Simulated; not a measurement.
## Zone-centre modes in K2NaInF6

The calculation used an electronic-structure code, DFT PBE, scalar-relativistic, plane waves, PAW. Settings: plane waves to 420 eV, k-mesh 6×6×6 (Γ-centred), Gaussian smearing 0.05 eV. No spin polarisation.

Zero of the scan (relaxed at this level; it needn't be the usual structure):

```xyz
10
Lattice="0.0000 4.3654 4.3654 4.3654 0.0000 4.3654 4.3654 4.3654 0.0000" Properties=species:S:1:pos:R:3 pbc="T T T"
K     6.5481    6.5481    6.5481
K     2.1827    2.1827    2.1827
Na    4.3654    4.3654    4.3654
In    0.0000    0.0000    0.0000
F     2.0969    4.3654    4.3654
F     4.3654    4.3654    2.0969
F     6.6339    4.3654    4.3654
F     4.3654    2.0969    4.3654
F     4.3654    6.6339    4.3654
F     4.3654    4.3654    6.6339
```

Harmonic modes by finite displacements of 0.02 Å, without the LO–TO term.

At this geometry, is the structure stable against these modes?

No: 3 modes are unstable, the strongest at 78i cm⁻¹.

List the wavenumbers in cm⁻¹.

78i, 78i, 78i, 0, 0, 0, 51, 51, 51, 65, 65, 65, 98, 98, 98, 180, 180, 180, 207, 207, 207, 229, 229, 229, 368, 368, 446, 446, 446, 495.

Cost: 1 run of about 3.1 core-minutes, on Arm Neoverse V1 (shared hosts).